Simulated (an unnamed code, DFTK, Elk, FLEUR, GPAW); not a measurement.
Equation of state of Li2S under PBE

Symmetry: Fm-3m, No. 225, cubic system. Conventional cell: a = 5.689 Å, b = 5.689 Å, c = 5.689 Å, α = 90.00°, β = 90.00°, γ = 90.00°. S (site symmetry m-3m) is surrounded by 8 Li at 2.46 Å. Around Li (site symmetry -43m) lie 4 S at 2.46 Å.

The cell was scaled at fixed shape and fractions and run with the unnamed code, all-electron LAPW, scalar-relativistic; PBE, k mesh 8 × 8 × 8 on the cell of 3 atoms, fermi-dirac occupations of 0.05 eV, no spin polarisation, no spin-orbit coupling. Energies are those that the program minimises, any entropy of the smearing included.

```tsv
V (Å³/atom)	energy over the lowest row (meV/atom)
14.4230	10.042
14.7298	4.800
15.0367	1.513
15.3436	0.000
15.6504	?
15.9573	1.656
16.2642	4.541
```

Task: Fit the third-order Birch-Murnaghan form, give V0, B0 and B′, and predict the energy left open.

Result: With y = (V0/V)^(2/3), E = E0 + (9 V0 B0/16) [(y - 1)³ B′ + (y - 1)² (6 - 4y)]. Least squares through the rows shown give V0 = 15.4764 Å³/atom, E0 = -0.146 meV, B0 = 40.61 GPa (1 eV/Å³ = 160.218 GPa) and B′ = 3.88, with a largest miss of 0.000 meV. At V = 15.6504 the form with these constants gives 0.097 meV; the run gave 0.099 meV an atom. Other set-ups at this level, from all their volumes (Å³/atom, GPa): DFTK, PseudoDojo SR PBE 0.4.1 standard (PBE): V0 15.483, B0 40.65; Elk, all-electron APW+lo, large basis: V0 15.478, B0 40.63; FLEUR, all-electron, FLAPW: V0 15.478, B0 40.59; GPAW, GPAW PAW data sets (gpaw-data 1.2.1): V0 15.687, B0 41.45.

Wall time with 3 atoms in the input: PBE equation of state in the unnamed code, 13 s on 2 threads. Time covers all that its run computed. The hosts were shared, and the unnamed code was a development build.
